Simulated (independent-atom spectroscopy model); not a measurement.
BiTePt: photoelectron survey

Material: BiTePt, density 11.629 g/cm³ (from a DFT-relaxed cell). Simulated without chemical shifts from Dirac-Slater cross sections, dipole angular factors and TPP-2M paths; analyser transmission is flat. The TPP-2M gap parameter is set to 0, which shortens the paths if the solid is an insulator. Listed are full shells bound by more than 14 eV, with kinetic energy above 150 eV and area above 1 % of the strongest (a doublet is listed only if both partners pass the cuts on binding and kinetic energy, and then whole if its stronger partner passes 1 %); Auger lines and the 2s levels of N, O and F are left out, and shallow levels are bands in real solids.

Input settings:

```yaml
task: "xps"
elements: ["Bi", "Te", "Pt"]
counts: [1, 1, 1]
density: 11.629   # g/cm^3
photon_energy: 1253.6   # eV
source_analyser_angle: 90   # deg
valence_electrons: 21
tpp_gap_parameter: 0.0   # eV
```

Conditions: photon energy 1253.6 eV, 90° between source and analyser.

| binding energy (eV) | assignment | relative intensity |
| --- | --- | --- |
| 23.8 | Bi 5d5/2 | 12.1 |
| 26.9 | Bi 5d3/2 | 8.1 |
| 40.4 | Te 4d5/2 | 16.8 |
| 41.9 | Te 4d3/2 | 11.7 |
| 51.7 | Pt 5p3/2 | 7.1 |
| 65.3 | Pt 5p1/2 | 2.9 |
| 71.2 | Pt 4f7/2 | 68.2 |
| 74.5 | Pt 4f5/2 | 53.3 |
| 92.6 | Bi 5p3/2 | 9.3 |
| 101.7 | Pt 5s | 3.2 |
| 103.3 | Te 4p | 22.1 |
| 119.0 | Bi 5p1/2 | 3.4 |
| 157.0 | Bi 4f7/2 | 100.0 |
| 159.3 | Bi 5s | 3.8 |
| 162.3 | Bi 4f5/2 | 77.8 |
| 169.4 | Te 4s | 6.4 |
| 314.6 | Pt 4d5/2 | 61.9 |
| 331.6 | Pt 4d3/2 | 40.3 |
| 440.1 | Bi 4d5/2 | 63.2 |
| 464.0 | Bi 4d3/2 | 39.6 |
| 519.4 | Pt 4p3/2 | 26.1 |
| 573.0 | Te 3d5/2 | 92.0 |
| 583.4 | Te 3d3/2 | 62.5 |
| 609.1 | Pt 4p1/2 | 8.2 |
| 678.8 | Bi 4p3/2 | 23.6 |
| 725.4 | Pt 4s | 7.5 |
| 805.2 | Bi 4p1/2 | 5.7 |
| 820.8 | Te 3p3/2 | 34.0 |
| 870.8 | Te 3p1/2 | 14.5 |
| 939.0 | Bi 4s | 5.4 |
| 1006.0 | Te 3s | 9.0 |

**Question.** How do the shares of the listed intensity compare with the atomic fractions?

**Answer.** Bi: 39.1 % of the intensity, 33.3 % of the atoms; Pt: 31.0 % of the intensity, 33.3 % of the atoms; Te: 29.9 % of the intensity, 33.3 % of the atoms. Subshell cross sections and mean free paths differ from peak to peak.
